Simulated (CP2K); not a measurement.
Runs of CP2K 2026.2 on ZrSe3. Symmetry: P2_1/m, No. 11, monoclinic system. The conventional cell has a = 5.411 Å, b = 3.749 Å, c = 9.444 Å, α = 90.00°, β = 97.48°, γ = 90.00°. Zr (site symmetry m) is surrounded by 8 Se at 2.72 to 2.87 Å. Around Se (site symmetry m) lie 1 Se at 2.34 Å. Se (site symmetry m) is surrounded by 1 Se at 2.34 Å. Around Se (site symmetry m) lie 4 Zr at 2.72 to 2.87 Å. 

```tsv
level	potentials or basis	smearing	EPS_DEFAULT	NGRIDS	points a segment of the path (NPOINTS)	bands added on the path	gap on the mesh (eV)	pressure (GPa)	largest force (eV/Å)
TASK	POTENTIAL_UZH Zr GTH-SCAN-q12, Se GTH-SCAN-q6; TZVP-MOLOPT-SCAN-GTH basis	fermi-dirac 0.05 eV	1.0E-10	4	10	6	(a)	(b)	(c)
TB-mBJ	POTENTIAL_UZH Zr GTH-PBE-q12, Se GTH-PBE-q6; TZVP-MOLOPT-PBE-GTH basis	fermi-dirac 0.0259 eV	1.0E-9	4	6	2	0.68	-	-
r2SCAN	POTENTIAL_UZH Zr GTH-SCAN-q12, Se GTH-SCAN-q6; TZVP-MOLOPT-SCAN-GTH basis	fermi-dirac 0.0259 eV	1.0E-10	4	10	4	0.86	2.5	0.17
SCAN	POTENTIAL_UZH Zr GTH-SCAN-q12, Se GTH-SCAN-q6; TZVP-MOLOPT-SCAN-GTH basis	fermi-dirac 0.01 eV	1.0E-10	5	8	6	0.85	2.4	0.27
```

Alike in all rows: task band structure; no spin polarisation; cell as given; k mesh 5 × 7 × 3.

Task: Fill in the values left out.

Result: (a) 1.09; (b) 7.7; (c) 0.39.

Caveats: the mesh misses the band edges, which the band path finds closer together; the basis of atomic orbitals isn't converged, which shifts pressures, moduli and gaps; the potentials were made for another functional, which shifts forces and pressure (some runs); this is a model potential without an energy functional, so only levels have meaning (some runs).

A k mesh can miss the band edges, and the runs leave out spin-orbit coupling on Se, Zr.

Wall-clock times with 8 atoms in the input: TB-mBJ band structure, 1.9 min; r2SCAN band structure, 2 min; SCAN band structure, 2.2 min; TASK band structure, 2.2 min. They ran on 3 MPI ranks of Arm Neoverse V1. Launch command: `OMP_NUM_THREADS=1 mpirun -n 3 cp2k.psmp -i zrse3_bands.inp -o zrse3_bands.out`. Each time covers all that its run computed. The hosts were shared with other jobs.
